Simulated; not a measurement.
**RbCl: energy along a strain**

RbCl, Pm-3m, a = 3.936 Å (as given, not relaxed at this level: -0.1 GPa). This isn't the usual stable structure of the compound. The program: r2SCAN, PAW, 500 eV, Γ-centred 6×6×6 mesh on 2 atoms, Gaussian smearing 0.05 eV; no spin polarisation. Cell vectors (Å): 3.936 0.000 0.000; 0.000 3.936 0.000; 0.000 0.000 3.936. The cell is strained by x per cent times the pattern (0 1 0 0 0 0) in the order xx yy zz yz xz xy (engineering shears), with fractional coordinates held. y is the free energy over the start, V0 = 30.488 Å³/atom.

```
x (%) y (meV/atom)
-2.00             ?
-1.50          0.82
-1.00          0.33
-0.50          0.06
 0.00          0.00
 0.50          0.15
 1.00          0.51
 1.50          1.08
 1.75          1.44
 2.00          1.84
```

Task: Fit y = c1 x + c2 x² + c3 x³ to the other rows, get the stiffness along the pattern, and predict the missing energy.

Result: Least squares on the rows shown. y = 0.09524 x + 0.4217 x² − 0.004204 x³. The clamped-ion stiffness p·C·p = 2 × 4.217 eV × 160.2 / 30.488 Å³ = 44 GPa, which is C22 in these axes (C11 of the cubic crystal); c1 is there for the stress left in the start, which by itself gives a slope of 0.10 meV/atom per %. At x = -2.00 the fit asked for gives 1.53 meV/atom. The run gave 1.55 meV/atom, so the fit is 0.02 meV/atom too low, a small miss on the scale of the series.

Timing: 10 of the runs behind this (r2SCAN single point; inputs of 2 atoms) took 3.3 to 5.8 s of wall time each (median 5.6 s), on one thread (processor not recorded). Launch command: `dft run input.yaml --threads 1 --pin off --max-ram 1228MiB --backend cpu --events-out ev --progress --plain --runs-dir out`. The program was a development build.
